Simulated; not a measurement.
# CuO (Tenorite) (Cc): notebook

Runs on CuO (Tenorite). Level: PBE. Tasks: density of states, electric field gradients.

All numbers are computed with an electronic-structure code; they aren't measurements. Logs are shortened: lines on timing, memory, paths and dates and some standing lists are left out, and cuts for length are marked.

**1. The structure**

It takes space group Cc (No. 9, monoclinic). Conventional cell: a = 4.689 Å, b = 3.427 Å, c = 5.132 Å, α = 90.00°, β = 99.65°, γ = 90.00°. Around Cu (site symmetry 1) lie 4 O at 1.91 to 2.02 Å. O (site symmetry 1) has 4 Cu at 1.91 to 2.02 Å as nearest neighbours.

**2. Density of states, PBE**

File input.yaml:

```yaml
crystal:
  lattice:
    - [2.34465, -1.7134, 0.0]
    - [2.34465, 1.7134, 0.0]
    - [-0.8605543552, 0.0, 5.0594363927]
  atoms:
    - { symbol: Cu, position: [0.4968, 0.0032, 0.5] }
    - { symbol: Cu, position: [0.0032, 0.4968, 0.0] }
    - { symbol: O, position: [0.4056, 0.5714, 0.7537] }
    - { symbol: O, position: [0.5714, 0.4056, 0.2537] }
kpoints:
  mp_grid: { grid: [10, 10, 5] }
scf:
  occupations: { method: fermi_dirac, width: 0.05 }
hamiltonian:
  xc: pbe
  pseudopotentials: { kind: all_electron, datasets: crystal }
output:
  forces: true
  stress: true
  eigenvalues: true
  dos: { projected: false, de: 0.2, e_range: [-10, 8] }
  elf: true
  volumetric_format: npy
```

Potentials or basis: all-electron PAW datasets made for the crystal.

Started as:

```bash
$ dft run input.yaml --threads 2 --pin off --max-ram 6144MiB --backend cpu --events-out ev --progress --plain --runs-dir out
```

Log:

```text
Warning: RAYON_NUM_THREADS=2 ignored (pool sized by the plan → 2); use --threads N
hamiltonian.pseudopotentials.datasets: crystal makes datasets for this crystal and solves the spheres of its atoms anew in each pass: cutoff 520.0 eV, the density's 2080.0 eV; for an error of 0.50 meV an atom under PBE, 2.0 meV for the cell; an energy difference from a run of another recipe may be off by several times the error for the cell, under r2SCAN by more, where some 0.1 meV an atom stays at smaller errors; O in spheres of 0.873 Å, 6 of its electrons in bands; Cu in spheres of 1.032 Å, 11 of its electrons in bands, 8 on its site; only band paths and densities of states list, in semicore columns, the levels of the semicore shells that are solved separately: 3s of Cu, 3p of Cu
Engine: dft, aarch64-unknown-linux-gnu
Pseudopotentials: kind: all_electron
Pseudopotential: Cu, paw, valence charge 19, recommended cutoff 520 eV (normal), crystal/all_electron/pbe/scalar/gaussian/Cu, Koelling and Harmon's equation, gaussian nucleus
Pseudopotential: O, paw, valence charge 6, recommended cutoff 520 eV (normal), crystal/all_electron/pbe/scalar/gaussian/O, Koelling and Harmon's equation, gaussian nucleus
Functional definition: PBE
  parameter kappa = 0.804
  parameter beta = 0.06672455060314922
  exchange = pbe_x(kappa = kappa, mu = beta*pi^2/3)
  correlation = pbe_c(beta = beta)
Crystal: 4 atoms, lattice volume = 40.651 Å³
Basis set: ecut = 520 eV, 1129 PW (Γ), exchange–correlation on 48×48×80 points (8 copies of the dense FFT grid, shifted against one another)
Bands: 21, of which v1, the nominal top of the filled ones, is band 17 counted from 1 (16 counted from 0)
Symmetry: 2 space group operations
Space group: Cc (ITA 9), of the structure as read, at distance tolerance 3.4e-5 Å
k-points: 141 of 500 (time reversal used)
Non-local potential: Cu, projectors of the file, l = 0: 1, l = 1: 1, l = 2: 2
Non-local potential: O, projectors of the file, l = 0: 1, l = 1: 2
PAW form: soft (Blöchl's): semilocal exchange-correlation on the pseudo side does not see the compensation charge
PAW one-centre angular grid: Cu, 590 points (default); XC on its mesh's 1831 points in the sphere
PAW one-centre angular grid: O, 110 points (default); XC on its mesh's 1899 points in the sphere
Initial density: superposition of atomic densities (neutral atoms: chi_scale 0, normalization atom)
Initial wavefunctions: pseudopotential atomic-orbital guess
Functional: x = pbe(κ = 0.804, μ = 0.2195149727645171), c = pbe(β = 0.06672455060314922)
iter 1 solved again at ethr=8.42e-2 eV; its pass at ethr=1.00e-1 eV (dr2=2.86e1 eV) is discarded
SCF iter   1: F=—  HF=-94168.456208 eV  |F-HF|=—  |Δ(HF+E_count)|=         —  Δρ=2.80e-1  dr2=2.91e1  ethr=8.42e-2  ⟨swp⟩=2.0  Hψ=14718  notcnv=0
preconditioner: auto → Kerker (q_TF=auto, 2.648 Å⁻¹)  [metal: Δε(μ)=0.002 eV  Ē_g=9.975 eV  σ=0.050 eV  W_gap=0.01  n_scr=12 (ndim 8)  ℏωp=34.0 eV  f_vac=0.000  D(μ)=4.19/eV (n_scr^D=48)]
SCF iter   2: F=—  HF=-94164.177149 eV  |F-HF|=—  |Δ(HF+E_count)|=    4.28e0  Δρ=1.32e-1  dr2=3.27e0  ethr=8.42e-2  ⟨swp⟩=3.1  Hψ=7716  notcnv=0  defer=5
SCF iter   3: F=—  HF=-94162.674946 eV  |F-HF|=—  |Δ(HF+E_count)|=    1.50e0  Δρ=4.74e-2  dr2=9.62e-1  ethr=9.62e-3  ⟨swp⟩=3.0  Hψ=7607  notcnv=0  defer=1
SCF iter   4: F=—  HF=-94162.459151 eV  |F-HF|=—  |Δ(HF+E_count)|=   2.16e-1  Δρ=2.46e-2  dr2=9.81e-2  ethr=2.83e-3  ⟨swp⟩=2.7  Hψ=6042  notcnv=0  defer=11
SCF iter   5: F=—  HF=-94162.453637 eV  |F-HF|=—  |Δ(HF+E_count)|=   5.51e-3  Δρ=1.29e-2  dr2=3.24e-2  ethr=2.88e-4  ⟨swp⟩=2.5  Hψ=7412  notcnv=0  defer=36
iter 6 solved again at ethr=3.80e-6 eV; its pass at ethr=9.52e-5 eV (dr2=1.29e-3 eV) is discarded
SCF iter   6: F=—  HF=-94162.452683 eV  |F-HF|=—  |Δ(HF+E_count)|=   9.53e-4  Δρ=2.15e-3  dr2=1.32e-3  ethr=3.80e-6  ⟨swp⟩=2.2  Hψ=12887  notcnv=0  defer=24
SCF iter   7: F=—  HF=-94162.452613 eV  |F-HF|=—  |Δ(HF+E_count)|=   6.98e-5  Δρ=6.96e-4  dr2=2.34e-4  ethr=3.80e-6  ⟨swp⟩=2.4  Hψ=5555  notcnv=0  defer=7
SCF iter   8: F=—  HF=-94162.452675 eV  |F-HF|=—  |Δ(HF+E_count)|=   6.13e-5  Δρ=4.03e-4  dr2=4.87e-5  ethr=6.88e-7  ⟨swp⟩=2.3  Hψ=5505  notcnv=0  defer=7
SCF iter   9: F=—  HF=-94162.452671 eV  |F-HF|=—  |Δ(HF+E_count)|=   3.26e-6  Δρ=5.34e-5  dr2=1.14e-6  ethr=1.43e-7  ⟨swp⟩=3.1  Hψ=6469  notcnv=0  defer=6
SCF iter  10: F=—  HF=-94162.452672 eV  |F-HF|=—  |Δ(HF+E_count)|=   2.96e-8  Δρ=4.83e-5  dr2=8.06e-7  ethr=3.35e-9  ⟨swp⟩=3.0  Hψ=6285  notcnv=0  defer=5
SCF iter  11: F=-94162.452671 eV  HF=-94162.452671 eV  |F-HF|=4.70e-9  |Δ(HF+E_count)|=   9.70e-8  Δρ=6.56e-6  dr2=1.62e-8  ethr=2.37e-9  ⟨swp⟩=2.6  Hψ=5558  notcnv=0  defer=2
SCF 1 converged in 11 iterations: F = -94162.452674 eV  dr2 = 1.62e-8
  Residual-converged pass: ⟨swp⟩=3.9  Hψ=8337  notcnv=0  max |occ|·‖R‖ = 6.5e-6 eV (tolerance 6.7e-6 eV)  dr2=1.38e-8  dr2_onsite=6.26e-9  max |Δocc| = 3.5e-10
SCF converged after 11 iterations
Free energy (F): -94162.452674 eV
Harris-Foulkes:  -94162.452674 eV  (|F-HF|=4.70e-9)
Internal energy: -94162.433536 eV  (E = F + TS)
E sigma→0 (E₀):  -94162.443105 eV
Entropy (-TS):   -0.019139 eV (-4.785 meV/atom)
Past the cutoff: the bands carry plane waves up to 1.75 times it, of which those up to 1.5 times it add -0.000144 eV an atom, each by itself; the spheres take 0.000112 eV an atom off the energy for waves past 1.75 times it
By the cutoff:   a pressure is off by up to 0.007 GPa (1.2 times the spheres' own share and the shells' term, over an atom's volume, and 0.004 GPa: a bound that held against runs at twice the plane waves)
Past the cutoffs: a stress includes 0.0039 GPa for waves and charges beyond them, in addition to the slope of what the spheres take
In the spheres:  the bands' charges fall short by 2.2e-6 e at most (sound up to 1e-3), those of shells solved beside the bands by 1.5e-7 e (sound up to 5e-4)
Fermi energy:    12.144060 eV
--- Per-component energies (eV) ---
  E_band       = 236.068190
  E_kinetic    = 710.698382
  E_local      = -7724.592170  (includes V_loc(G=0)·N_el)
  E_nonlocal   = 349.896371
  E_hartree    = 3714.951382
  E_xc         = -278.820761
  E_vxc        = -333.821674  (∫ρ·V_xc dr)
  E_paw        = -97106.684446  (= ΣΔE_a)
  E_vpaw       = -13124.965929  (= ΣTr[D̂ρ^β])
  E_ewald      = -6756.837377
  E_smearing   = -0.019139  (= −TS)
  E_closure    = 12928.955083  (closes the sum)
  Σ components = -94162.452674   (vs F -94162.452674, Δ=0.00e0)
  The terms above E_closure are by the made datasets' own strengths, without shells solved beside the bands.
--- Forces (eV/Å), atoms counted from 1 ---
  atom   1  Cu    -0.63003204    -0.34784120     0.24420033
  atom   2  Cu    -0.63003204     0.34784120     0.24420033
  atom   3  O      0.63002507    -0.30376066    -0.24419727
  atom   4  O      0.63002507     0.30376066    -0.24419727
  max |Σ_I F_I| component: 1.39e-5 eV/Å
--- Stress (GPa, compression-positive) ---
        5.484634       0.000000      -1.772512
        0.000000       6.608044       0.000000
       -1.772512       0.000000       4.930978
  P = ⅓ Tr σ = 5.6746 GPa (56.746 kbar)
  It holds what live shells' own plane waves past their cutoff add
--- Band table (eV; the first three rows and the last of 141) ---
  k-point 0: bands = ["-7.8142", "-6.4939", "3.9657", "6.5782", "6.9378", "8.7478", "8.8198", "8.8911", "9.0786", "9.3671", "9.4456", "9.6135", "9.8163", "9.9222", "10.0040", "10.4929", "12.3530", "13.0599", "13.8066"]
  k-point 1: bands = ["-7.7074", "-6.6452", "4.3394", "6.6626", "6.9580", "8.1187", "8.5048", "8.5794", "9.1582", "9.3165", "9.6126", "9.6768", "9.8706", "10.0554", "10.2956", "10.3941", "12.3220", "12.9130", "14.3416"]
  k-point 2: bands = ["-7.4124", "-7.0101", "5.3433", "6.6344", "6.8817", "7.1430", "8.0984", "8.1401", "9.3232", "9.4057", "9.7120", "9.7477", "9.8345", "10.0341", "10.5363", "10.6545", "12.2957", "12.5595", "15.4458"]
  k-point 140: bands = ["-6.4268", "-6.3186", "5.2838", "5.7829", "6.4679", "6.5412", "6.9556", "7.3405", "9.2938", "9.5824", "9.8870", "9.9074", "10.3988", "10.4083", "10.7936", "10.8903", "11.4640", "12.1098", "16.7572"]
```

Wall time 37 s (2 threads of Arm Neoverse V2, shared host); peak memory 1.3 GiB.

What came out:

| Item | Value |
| --- | --- |
| Free energy | -94162.4527 eV |
| Pressure | 5.7 GPa |
| Largest force | 0.760 eV/Å |
| Band gap on the k mesh | none (metal or under the smearing width) |

Forces in eV/Å, atoms in the order of the input:
```
Cu  -0.630 -0.348  0.244
Cu  -0.630  0.348  0.244
O    0.630 -0.304 -0.244
O    0.630  0.304 -0.244
```

States per cell in windows of 1 eV (zero at the Fermi level; states under -8 eV left out):
```csv
from (eV),total
-8.0,1.03
-7.0,2.68
-6.0,4.52
-5.0,2.89
-4.0,1.06
-3.0,9.79
-2.0,6.09
-1.0,1.92
0.0,2.01
1.0,0.01
2.0,0.09
3.0,0.28
4.0,0.86
5.0,1.44
6.0,1.31
7.0,0.25
```

Caveat: the program warned that the printed levels may be off, so bands, gaps and densities of states are rough; the run has no spin polarisation; semilocal functionals often make such compounds metallic where correlation or magnetic order opens a gap, which also shifts bond lengths. With open d or f shells a metallic result of PBE can be an artefact of self-interaction; +U or a hybrid may open a gap.

**3. Electric field gradients, PBE**

input.yaml: that of step 2 with these lines changed.

```diff
@@ -21,3 +21,3 @@
   eigenvalues: true
-  dos: { projected: false, de: 0.2, e_range: [-10, 8] }
+  efg: {}
   elf: true
```

Potentials or basis: all-electron PAW datasets made for the crystal.

Started as:

```bash
$ dft run input.yaml --threads 2 --pin off --max-ram 6144MiB --backend cpu --events-out ev --progress --plain --runs-dir out
```

Log:

```text
Warning: RAYON_NUM_THREADS=2 ignored (pool sized by the plan → 2); use --threads N
hamiltonian.pseudopotentials.datasets: crystal makes datasets for this crystal and solves the spheres of its atoms anew in each pass: cutoff 520.0 eV, the density's 2080.0 eV; for an error of 0.50 meV an atom under PBE, 2.0 meV for the cell; an energy difference from a run of another recipe may be off by several times the error for the cell, under r2SCAN by more, where some 0.1 meV an atom stays at smaller errors; O in spheres of 0.873 Å, 6 of its electrons in bands; Cu in spheres of 1.032 Å, 11 of its electrons in bands, 8 on its site; only band paths and densities of states list, in semicore columns, the levels of the semicore shells that are solved separately: 3s of Cu, 3p of Cu
[... 9 set-up lines as earlier in the session ...]
Crystal: 4 atoms, lattice volume = 40.651 Å³
Basis set: ecut = 520 eV, 1129 PW (Γ), exchange–correlation on 48×48×80 points (8 copies of the dense FFT grid, shifted against one another)
Bands: 21, of which v1, the nominal top of the filled ones, is band 17 counted from 1 (16 counted from 0)
[... 53 lines left out ...]
  The terms above E_closure are by the made datasets' own strengths, without shells solved beside the bands.
--- Forces (eV/Å), atoms counted from 1 ---
  atom   1  Cu    -0.63003204    -0.34784120     0.24420033
  atom   2  Cu    -0.63003204     0.34784120     0.24420033
  atom   3  O      0.63002507    -0.30376066    -0.24419727
  atom   4  O      0.63002507     0.30376066    -0.24419727
  max |Σ_I F_I| component: 1.39e-5 eV/Å
--- Stress (GPa, compression-positive) ---
        5.484634       0.000000      -1.772512
        0.000000       6.608044       0.000000
       -1.772512       0.000000       4.930978
  P = ⅓ Tr σ = 5.6746 GPa (56.746 kbar)
  It holds what live shells' own plane waves past their cutoff add
--- PAW observables at the nuclei: V_zz in 10²¹ V/m², potentials from the cell's mean, atoms counted from 1 ---
  atom   1  Cu V_zz =    -2.554767   η = 0.0561   by run symmetry: allowed
            electrostatic potential = -3757.258955 V   contact ρ = 147623.339259 e/Å³
  atom   2  Cu V_zz =    -2.554767   η = 0.0561   by run symmetry: allowed
            electrostatic potential = -3757.258955 V   contact ρ = 147623.339259 e/Å³
  atom   3  O  V_zz =    +3.054840   η = 0.7465   by run symmetry: allowed
            electrostatic potential = -625.342605 V   contact ρ = 2160.257080 e/Å³
  atom   4  O  V_zz =    +3.054840   η = 0.7465   by run symmetry: allowed
            electrostatic potential = -625.342605 V   contact ρ = 2160.257080 e/Å³
--- Band table (eV; the first three rows and the last of 141) ---
  k-point 0: bands = ["-7.8142", "-6.4939", "3.9657", "6.5782", "6.9378", "8.7478", "8.8198", "8.8911", "9.0786", "9.3671", "9.4456", "9.6135", "9.8163", "9.9222", "10.0040", "10.4929", "12.3530", "13.0599", "13.8066"]
  k-point 1: bands = ["-7.7074", "-6.6452", "4.3394", "6.6626", "6.9580", "8.1187", "8.5048", "8.5794", "9.1582", "9.3165", "9.6126", "9.6768", "9.8706", "10.0554", "10.2956", "10.3941", "12.3220", "12.9130", "14.3416"]
  k-point 2: bands = ["-7.4124", "-7.0101", "5.3433", "6.6344", "6.8817", "7.1430", "8.0984", "8.1401", "9.3232", "9.4057", "9.7120", "9.7477", "9.8345", "10.0341", "10.5363", "10.6545", "12.2957", "12.5595", "15.4458"]
  k-point 140: bands = ["-6.4268", "-6.3186", "5.2838", "5.7829", "6.4679", "6.5412", "6.9556", "7.3405", "9.2938", "9.5824", "9.8870", "9.9074", "10.3988", "10.4083", "10.7936", "10.8903", "11.4640", "12.1098", "16.7572"]
```

Wall time 34 s (2 threads of Arm Neoverse V2, shared host); peak memory 1.3 GiB.

Results:

| Property | Result |
| --- | --- |
| Free energy | -94162.4527 eV |
| Pressure | 5.7 GPa |
| Largest force | 0.760 eV/Å |
| Band gap on the k mesh | none (metal or under the smearing width) |

Forces on the atoms (eV/Å):
```
Cu  -0.630 -0.348  0.244
Cu  -0.630  0.348  0.244
O    0.630 -0.304 -0.244
O    0.630  0.304 -0.244
```

Levels at points of the mesh, in eV from the Fermi level:
| k point | band 13 | band 14 | band 15 | band 16 | band 17 | band 18 | band 19 |
| --- | --- | --- | --- | --- | --- | --- | --- |
| (0.00, 0.00, 0.00) | -2.33 | -2.22 | -2.14 | -1.65 | 0.21 | 0.92 | 1.66 |
| (0.00, -0.50, 0.00) | -2.05 | -1.61 | -1.51 | -1.41 | -0.03 | 0.29 | 4.84 |
| (-0.50, -0.50, 0.00) | -2.14 | -2.12 | -1.66 | -1.23 | -0.66 | 1.06 | 3.32 |

Caveat: the run has no spin polarisation; semilocal functionals often make such compounds metallic where correlation or magnetic order opens a gap, which also shifts bond lengths. With open d or f shells a metallic result of PBE can be an artefact of self-interaction; +U or a hybrid may open a gap.

**4. Density of states, PBE**

input.yaml: that of step 3 with these lines changed.

```diff
@@ -21,3 +21,3 @@
   eigenvalues: true
-  efg: {}
+  dos: { projected: false, de: 0.2, e_range: [-14, 10] }
   elf: true
```

Started as:

```bash
$ dft run input.yaml --threads 2 --pin off --max-ram 6144MiB --backend cpu --events-out ev --progress --plain --runs-dir out
```

It took 37 s on 2 threads of Arm Neoverse V2, shared host; peak memory 1.3 GiB.

Results (log left out):

```
Free energy            : -94162.4527 eV
Pressure               : 5.7 GPa
Largest force          : 0.760 eV/Å
Band gap on the k mesh : none (metal or under the smearing width)
```

Forces on the atoms (eV/Å):
```
Cu  -0.630 -0.348  0.244
Cu  -0.630  0.348  0.244
O    0.630 -0.304 -0.244
O    0.630  0.304 -0.244
```

Stress tensor (GPa, compression positive):
```
 5.48  0.00 -1.77
 0.00  6.61  0.00
-1.77  0.00  4.93
```

Levels at points of the mesh, in eV from the Fermi level:
| k point | band 13 | band 14 | band 15 | band 16 | band 17 | band 18 | band 19 |
| --- | --- | --- | --- | --- | --- | --- | --- |
| (0.00, 0.00, 0.00) | -2.33 | -2.22 | -2.14 | -1.65 | 0.21 | 0.92 | 1.66 |
| (0.00, -0.50, 0.00) | -2.05 | -1.61 | -1.51 | -1.41 | -0.03 | 0.29 | 4.84 |
| (-0.50, -0.50, 0.00) | -2.14 | -2.12 | -1.66 | -1.23 | -0.66 | 1.06 | 3.32 |

States per cell in windows of 1 eV (zero at the Fermi level; states under -8 eV left out):
```tsv
from (eV)	total
-8.0	1.03
-7.0	2.68
-6.0	4.52
-5.0	2.89
-4.0	1.06
-3.0	9.79
-2.0	6.09
-1.0	1.92
0.0	2.01
1.0	0.01
2.0	0.09
3.0	0.28
4.0	0.86
5.0	1.44
6.0	1.31
7.0	0.25
```

Caveat: the program warned that the printed levels may be off, so bands, gaps and densities of states are rough; the run has no spin polarisation; semilocal functionals often make such compounds metallic where correlation or magnetic order opens a gap, which also shifts bond lengths. With open d or f shells a metallic result of PBE can be an artefact of self-interaction; +U or a hybrid may open a gap.
